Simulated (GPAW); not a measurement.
CsAu: band structure with r2SCAN

CsAu:

```
Au Cs
1.0
     4.25800    0.00000    0.00000
     0.00000    4.25800    0.00000
     0.00000    0.00000    4.25800
Au Cs
1 1
Direct
  0.00000 0.00000 0.00000
  0.50000 0.50000 0.50000
```

```json
{
  "Program": "GPAW 26.7.0",
  "Task": "band structure",
  "Functional": "r2SCAN",
  "Potentials or basis": "GPAW PAW data sets (gpaw-data 1.2.1)",
  "Cutoff": "600 eV",
  "Basis": "pw",
  "k mesh": "6 × 6 × 6",
  "Occupations": "fermi-dirac, width 0.05 eV",
  "Spin": "no spin polarisation",
  "Maxiter": "150",
  "Band path": "GXMGRX,MR",
  "Band points": "100"
}
```

```
Pressure                : 0.3 GPa
Band gap on the k mesh  : 1.25 eV, indirect (least direct gap 1.79 eV)
Band gap along the path : 1.25 eV, indirect (least direct gap 1.79 eV)
```

Levels at the corners of the path, in eV from the valence-band top:
| point | band 8 | band 9 | band 10 | band 11 | band 12 | band 13 |
| --- | --- | --- | --- | --- | --- | --- |
| Γ | -2.24 | -2.24 | -2.24 | 4.30 | 4.30 | 6.92 |
| X | -2.22 | -2.21 | -0.93 | 1.25 | 4.29 | 4.79 |
| M | -2.40 | -2.02 | -1.20 | 3.82 | 3.82 | 4.82 |
| Γ | -2.24 | -2.24 | -2.24 | 4.30 | 4.30 | 6.92 |
| R | -2.01 | -2.01 | 0.00 | 1.79 | 1.79 | 1.79 |
| X | -2.22 | -2.21 | -0.93 | 1.25 | 4.29 | 4.79 |
| M | -2.40 | -2.02 | -1.20 | 3.82 | 3.82 | 4.82 |
| R | -2.01 | -2.01 | 0.00 | 1.79 | 1.79 | 1.79 |

It took 6.2 min on 1 thread of Intel(R) Xeon(R) Processor @ 2.50GHz (Skylake/Cascade Lake), with other jobs on the host, peak memory 0.56 GiB.

Caveat: with these Cu and Au data sets, volumes or pressures lay over 1.5 % or 2 GPa off other programs in two to four cells of ten; the PAW data sets were made with another functional, which shifts forces and pressure a little; spin-orbit coupling is left out, which moves the levels of the heavy elements. r2SCAN opens gaps a little over a GGA but as a rule still falls short of measured ones.
